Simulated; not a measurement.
A relaxed cell of TiGa is given with its symmetry left out. It was relaxed at this level from a Materials Project cell.

Level of theory: DFT PBE, scalar-relativistic, plane waves, PAW. Cutoff 420 eV, Γ-centred mesh, Gaussian smearing, no spin polarisation.

```
Ti Ga
1.0
     2.81690    0.00000    0.00000
     0.00000    2.81690    0.00000
     0.00000    0.00000    3.97090
Ti Ga
1 1
Direct
  0.50000 0.50000 0.50000
  0.00000 0.00000 0.00000
```

Formation energies are uncorrected and refer to the elements' standard structures at the same level.

(1) What space group does it have?

(2) What is its formation energy per atom?

(3) Is it a metal?

Answers

(1) P4/mmm (No. 123), the CuAu (L1_0) type. Conventional cell: a = 2.817 Å, c = 3.971 Å. Ti is surrounded by 8 Ga at 2.81 Å and 4 Ti at 2.82 Å; Ga has 8 Ti at 2.81 Å and 4 Ga at 2.82 Å.

(2) −0.47 eV/atom. Whether it is stable depends on the other phases of the system, which aren't compared here.

(3) Yes, bands cross the Fermi level on the 20×20×14 mesh.

The last run used a 20×20×14 mesh (in the run's order of axes) for its 2-atom cell and Gaussian smearing of 0.10 eV. Symmetry constrained the relaxation, so the result can be a saddle point.

Wall-clock times with 2 atoms in the input, where recorded: PBE single point (2 runs), 3.3 to 10 s each; PBE cell relaxation, 2.5 min. They ran on one thread of AMD EPYC (Zen 3). This isn't a like-for-like benchmark. The hosts were shared, so the times are rough. The program was a development build.
